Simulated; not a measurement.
# Calculated with an electronic-structure code: ZnSnAs₂, settings compared

Run with:

```bash
dft run input.yaml --threads 1 --pin off --max-ram 2560MiB --backend cpu --events-out ev --progress --plain --runs-dir out
```

input.yaml:

```yaml
crystal:
  lattice:
    - [0.0, 5.81389, 0.0]
    - [5.81389, 0.0, 0.0]
    - [2.906945, 2.906945, -5.81389]
  atoms:
    - { symbol: Sn, position: [0.5, 0.5, 0.0] }
    - { symbol: Sn, position: [0.25, 0.75, 0.5] }
    - { symbol: As, position: [0.375, 0.362, 0.75] }
    - { symbol: As, position: [0.638, 0.125, 0.25] }
    - { symbol: As, position: [0.875, 0.888, 0.75] }
    - { symbol: As, position: [0.112, 0.625, 0.25] }
    - { symbol: Zn, position: [0.0, 0.0, 0.0] }
    - { symbol: Zn, position: [0.75, 0.25, 0.5] }
  symmetry: { tolerance: 0.0003 }
kpoints:
  mp_grid: { grid: [4, 4, 4], shift: [0, 0, 0] }
magnetization:
  spin_polarized: false
scf:
  occupations: { method: fermi_dirac, width: 0.0315 }
hamiltonian:
  pseudopotentials: { kind: paw }
  xc: pbe
basis:
  ecutwfc: 420
output:
  forces: true
  stress: true
  eigenvalues: true
```

Origin of the cell: a database entry, scaled a little.

Output of this run (shortened):

```
SCF iter   1: F=—  HF=-38112.259640 eV  Δρ=8.44e-4  dr2=1.68e-3  defer=8
SCF iter   2: F=—  HF=-38112.257049 eV  Δρ=4.77e-4  dr2=4.82e-4  defer=40
SCF iter   3: F=—  HF=-38112.257015 eV  Δρ=2.47e-4  dr2=1.47e-4  defer=7
SCF iter   4: F=—  HF=-38112.257094 eV  Δρ=1.12e-4  dr2=2.84e-5  defer=7
SCF iter   5: F=—  HF=-38112.257102 eV  Δρ=6.19e-5  dr2=6.73e-6  defer=7
SCF iter   6: F=—  HF=-38112.257104 eV  Δρ=2.63e-5  dr2=1.76e-6  defer=7
SCF iter   7: F=—  HF=-38112.257105 eV  Δρ=7.75e-6  dr2=1.25e-7  defer=7
SCF iter   8: F=-38112.257105 eV  HF=-38112.257105 eV  Δρ=1.96e-6  dr2=7.61e-9
SCF 1 converged in 8 iterations: F = -38112.257105 eV  dr2 = 7.61e-9
SCF converged after 8 iterations
Free energy (F): -38112.257105 eV
Harris-Foulkes:  -38112.257105 eV  (|F-HF|=1.27e-8)
Internal energy: -38112.255982 eV  (E = F + TS)
E sigma→0 (E₀):  -38112.256543 eV
Entropy (-TS):   -0.001123 eV (-0.140 meV/atom)
Fermi energy:    8.512341 eV
--- Per-component energies (eV) ---
  E_band       = -1205.932742
  E_kinetic    = 1053.421629
  E_local      = -13450.081538  (includes V_loc(G=0)·N_el)
  E_nonlocal   = -1520.771528
  E_hartree    = 6952.927244
  E_xc         = -1356.877985
  E_vxc        = -614.226530  (∫ρ·V_xc dr)
  E_paw        = -19272.006289  (= ΣΔE_a)
  E_vpaw       = -580.125610  (= ΣTr[D̂ρ^β])
  E_aug_tail   = -0.000690  (compensation charges beyond the density's cutoff)
  E_ewald      = -10518.866824
  E_smearing   = -0.001123  (= −TS)
  Σ components = -38112.257105   (vs F -38112.257105, Δ=0.00e0)
--- Forces (eV/Å), atoms counted from 1 ---
  atom   1  Sn    -0.000000    -0.000000     0.000000
  atom   2  Sn    -0.000000     0.000000     0.000000
  atom   3  As    -0.748114    -0.000000     0.000000
  atom   4  As     0.000000     0.748114     0.000000
  atom   5  As     0.748114    -0.000000     0.000000
  atom   6  As     0.000000    -0.748114     0.000000
  atom   7  Zn    -0.000000    -0.000000     0.000000
  atom   8  Zn    -0.000000    -0.000000     0.000000
  max |Σ_I F_I| component: 1.09e-16 eV/Å
--- Stress (GPa, compression-positive) ---
        4.868706       0.000000       0.000000
        0.000000       4.868706       0.000000
        0.000000       0.000000       4.614718
  P = ⅓ Tr σ = 4.7840 GPa (47.840 kbar)
```

The same input was run again with these changes:

1. `crystal.symmetry` { tolerance: 0.0003 } → { detect: false }; `accuracy` default → high; `kpoints.mp_grid.grid` [4, 4, 4] → [1, 1, 1]
2. `hamiltonian.dispersion` default → d3bj; `scf.initial_density.chi_scale` default → 0.0; `kpoints.mp_grid.grid` [4, 4, 4] → [3, 3, 3]
3. `basis.ecutwfc` 420 → "36.7 Ry"; `scf.lower_state_search` default → "off"; `magnetization` { spin_polarized: false } → { spin_polarized: true } (starts: ferro); typed moments: Sn1 3, Sn2 3, As3 3, As4 3, As5 1, As6 2, Zn7 1, Zn8 3
4. `scf.eigensolver.kind` default → davidson; `scf.occupations.width` 0.0315 → default; `scf.occupations.method` fermi_dirac → tetrahedron_uncorrected

```
 run        end  SCF iterations  P (GPa)  max force component (eV/Å)  gap on mesh (eV)  moment (μB)  ΔE(σ→0) (meV/atom)
base  converged               8     4.78                       0.748                 –            –                   0
   1  converged              20     7.86                       0.658                 –            –              499.21
   2  converged               9     2.27                       0.739                 –            –                   –
   3  converged              15     4.78                       0.748              0.12         0.00               -1.11
   4  converged               7     4.76                       0.746              0.12            –               -0.02
```

Energies are compared only where functional, datasets, charge and starting cell are the same.

Not properties of the system: run 1 (too coarse or loose: `kpoints.mp_grid.grid` = [1, 1, 1]), run 2 (too coarse or loose: `kpoints.mp_grid.grid` = [3, 3, 3]).

Caveats of the base run: the k mesh is coarse if the cell is a metal.

Run 3: a starting moment was lost.

The base run ran for 13 s of wall time on 1 CPU thread(s) of a shared host, from the program's own first density.
